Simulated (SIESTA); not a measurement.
# MnO (Fm-3m) in SIESTA: further runs, part 2 of 2

SIESTA 5.4.2.

## (4) Single point, LDA, collinear spin, ferromagnetic start, 10.56 Å³/atom

MnO.fdf

```
SystemName                      MnO
SystemLabel                     MnO
NumberOfSpecies                 2
NumberOfAtoms                   2
%block ChemicalSpeciesLabel
  1  25 Mn
  2   8 O
%endblock ChemicalSpeciesLabel

LatticeConstant                 1.0 Ang
%block LatticeVectors
     0.0000000000     2.1938512115     2.1938512115
     2.1938512115     0.0000000000     2.1938512115
     2.1938512115     2.1938512115     0.0000000000
%endblock LatticeVectors
AtomicCoordinatesFormat         Fractional
%block AtomicCoordinatesAndAtomicSpecies
     0.0000000000     0.0000000000     0.0000000000  1  Mn
     0.5000000000     0.5000000000     0.5000000000  2  O
%endblock AtomicCoordinatesAndAtomicSpecies

%block kgrid.MonkhorstPack
    8   0   0  0.0
    0   8   0  0.0
    0   0   8  0.0
%endblock kgrid.MonkhorstPack
XC.Functional                   LDA
XC.Authors                      PW92
PAO.BasisSize                   DZP
PAO.EnergyShift                 0.003 Ry
Mesh.Cutoff                     800 Ry
Spin                            polarized
%block DM.InitSpin
    1   4.000
    2   0.000
%endblock DM.InitSpin
OccupationFunction              FD
ElectronicTemperature           0.05 eV
MaxSCFIterations                200
SCF.MustConverge                false
SCF.Mixer.Method                Pulay
SCF.Mixer.Weight                0.1
SCF.Mixer.History               10
SCF.DM.Tolerance                5.0e-05
SCF.H.Tolerance                 1.0e-03 eV
WriteForces                     true
Charge.Mulliken                 end
%block PAO.Basis
  Mn 5
  n=3 0 2
    2.743 0.000
  n=4 0 2
    7.580 0.000
  n=3 1 2
    3.076 0.000
  n=4 1 1
    7.580
  n=3 2 2
    5.088 0.000
%endblock PAO.Basis
```

The run is started by

```sh
$ siesta MnO.fdf > MnO.out 2>&1
```

The run converged. Its results:

```yaml
Free_energy: -3409.3221 eV
Pressure: -10.0 GPa
Band_gap_on_the_k_mesh: none (metal or under the smearing width)
Net_moment: 4.60 μB per cell
Site_moments: Mn +4.40; O +0.20 μB
```

Caveat: short orbitals over semicore shells can move pressures by several GPa; the basis of atomic orbitals isn't converged, which shifts pressures, moduli and gaps; a cell with one magnetic atom can't hold antiferromagnetic order, which such compounds often take; semilocal functionals often make such compounds metallic where correlation or magnetic order opens a gap, which also shifts bond lengths.

## (5) Single point, LDA, collinear spin, ferromagnetic start, 10.78 Å³/atom

MnO.fdf: that of step 4 with these lines changed.

```diff
@@ -11,5 +11,5 @@
 %block LatticeVectors
-     0.0000000000     2.1938512115     2.1938512115
-     2.1938512115     0.0000000000     2.1938512115
-     2.1938512115     2.1938512115     0.0000000000
+     0.0000000000     2.2089816980     2.2089816980
+     2.2089816980     0.0000000000     2.2089816980
+     2.2089816980     2.2089816980     0.0000000000
 %endblock LatticeVectors
```

The run is started by

```sh
$ siesta < MnO.fdf > MnO.out 2>&1
```

The run converged. Its results:

- Free energy: -3409.2906 eV
- Pressure: -12.9 GPa
- Band gap on the k mesh: none (metal or under the smearing width)
- Net moment: 4.62 μB per cell
- Site moments: Mn +4.42; O +0.20 μB

Caveat: short orbitals over semicore shells can move pressures by several GPa; the basis of atomic orbitals isn't converged, which shifts pressures, moduli and gaps; a cell with one magnetic atom can't hold antiferromagnetic order, which such compounds often take; semilocal functionals often make such compounds metallic where correlation or magnetic order opens a gap, which also shifts bond lengths.

## (6) Single point, LDA, collinear spin, ferromagnetic start, 11.00 Å³/atom

MnO.fdf: that of step 5 with these lines changed.

```diff
@@ -11,5 +11,5 @@
 %block LatticeVectors
-     0.0000000000     2.2089816980     2.2089816980
-     2.2089816980     0.0000000000     2.2089816980
-     2.2089816980     2.2089816980     0.0000000000
+     0.0000000000     2.2239077028     2.2239077028
+     2.2239077028     0.0000000000     2.2239077028
+     2.2239077028     2.2239077028     0.0000000000
 %endblock LatticeVectors
```

Potentials or basis: PseudoDojo 0.4 standard (LDA files), DZP (energy shift 0.003 Ry; two zetas on semicore shells).

The run is started by

```sh
$ siesta < MnO.fdf > MnO.out 2>&1
```

It converged, with:

* Free energy: -3409.2520 eV
* Pressure: -15.0 GPa
* Band gap on the k mesh: none (metal or under the smearing width)
* Net moment: 4.65 μB per cell
* Site moments: Mn +4.46; O +0.20 μB

Caveat: short orbitals over semicore shells can move pressures by several GPa; the basis of atomic orbitals isn't converged, which shifts pressures, moduli and gaps; a cell with one magnetic atom can't hold antiferromagnetic order, which such compounds often take; semilocal functionals often make such compounds metallic where correlation or magnetic order opens a gap, which also shifts bond lengths.

## (7) Single point, LDA, collinear spin, ferromagnetic start, 11.22 Å³/atom

MnO.fdf: that of step 6 with these lines changed.

```diff
@@ -11,5 +11,5 @@
 %block LatticeVectors
-     0.0000000000     2.2239077028     2.2239077028
-     2.2239077028     0.0000000000     2.2239077028
-     2.2239077028     2.2239077028     0.0000000000
+     0.0000000000     2.2386359976     2.2386359976
+     2.2386359976     0.0000000000     2.2386359976
+     2.2386359976     2.2386359976     0.0000000000
 %endblock LatticeVectors
```

The run is started by

```sh
$ siesta < MnO.fdf > MnO.out 2>&1
```

Results (log left out):

| Item | Value |
| --- | --- |
| Free energy | -3409.2088 eV |
| Pressure | -16.3 GPa |
| Band gap on the k mesh | none (metal or under the smearing width) |
| Net moment | 4.72 μB per cell |
| Site moments | Mn +4.52; O +0.20 μB |

Caveat: short orbitals over semicore shells can move pressures by several GPa; the basis of atomic orbitals isn't converged, which shifts pressures, moduli and gaps; a cell with one magnetic atom can't hold antiferromagnetic order, which such compounds often take; semilocal functionals often make such compounds metallic where correlation or magnetic order opens a gap, which also shifts bond lengths.

## (8) Single point, LDA, collinear spin, ferromagnetic start, 11.44 Å³/atom

MnO.fdf: that of step 7 with these lines changed.

```diff
@@ -11,5 +11,5 @@
 %block LatticeVectors
-     0.0000000000     2.2386359976     2.2386359976
-     2.2386359976     0.0000000000     2.2386359976
-     2.2386359976     2.2386359976     0.0000000000
+     0.0000000000     2.2531730023     2.2531730023
+     2.2531730023     0.0000000000     2.2531730023
+     2.2531730023     2.2531730023     0.0000000000
 %endblock LatticeVectors
```

The run is started by

```sh
$ siesta < MnO.fdf > MnO.out 2>&1
```

Results (log left out):

* Free energy: -3409.1623 eV
* Pressure: -17.5 GPa
* Band gap on the k mesh: none (metal or under the smearing width)
* Net moment: 4.78 μB per cell
* Site moments: Mn +4.58; O +0.21 μB

Caveat: short orbitals over semicore shells can move pressures by several GPa; the basis of atomic orbitals isn't converged, which shifts pressures, moduli and gaps; a cell with one magnetic atom can't hold antiferromagnetic order, which such compounds often take; semilocal functionals often make such compounds metallic where correlation or magnetic order opens a gap, which also shifts bond lengths.

## (9) Single point, LDA, collinear spin, ferromagnetic start, 11.66 Å³/atom

MnO.fdf: that of step 8 with these lines changed.

```diff
@@ -11,5 +11,5 @@
 %block LatticeVectors
-     0.0000000000     2.2531730023     2.2531730023
-     2.2531730023     0.0000000000     2.2531730023
-     2.2531730023     2.2531730023     0.0000000000
+     0.0000000000     2.2675248097     2.2675248097
+     2.2675248097     0.0000000000     2.2675248097
+     2.2675248097     2.2675248097     0.0000000000
 %endblock LatticeVectors
```

Potentials or basis: PseudoDojo 0.4 standard (LDA files), DZP (energy shift 0.003 Ry; two zetas on semicore shells).

The run is started by

```sh
$ siesta MnO.fdf > MnO.out 2>&1
```

The run converged. Its results:

```
Free energy            : -3409.1124 eV
Pressure               : -18.8 GPa
Band gap on the k mesh : none (metal or under the smearing width)
Net moment             : 4.83 μB per cell
Site moments           : Mn +4.62; O +0.21 μB
```

Caveat: short orbitals over semicore shells can move pressures by several GPa; the basis of atomic orbitals isn't converged, which shifts pressures, moduli and gaps; a cell with one magnetic atom can't hold antiferromagnetic order, which such compounds often take; semilocal functionals often make such compounds metallic where correlation or magnetic order opens a gap, which also shifts bond lengths.

## (10) Equation of state, LDA, collinear spin, ferromagnetic start

No new run: the results of the series are fitted here.

What came out:

| Item | Value |
| --- | --- |
| Equilibrium volume | 9.96 Å³/atom (rough: see the caveat) |
| Bulk modulus | 224 GPa (rough) |

Energy against volume, from the lowest point:
```csv
volume (Å³/atom),energy (meV/atom)
10.339,0.00
10.559,12.18
10.779,27.96
10.999,47.27
11.219,68.87
11.439,92.12
11.659,117.07
```

Caveat: the fit is doubtful: noisy points or a state that changes with volume; the minimum lies near or beyond the end of the volumes run; short orbitals over semicore shells can move pressures by several GPa; the basis of atomic orbitals isn't converged, which shifts pressures, moduli and gaps.
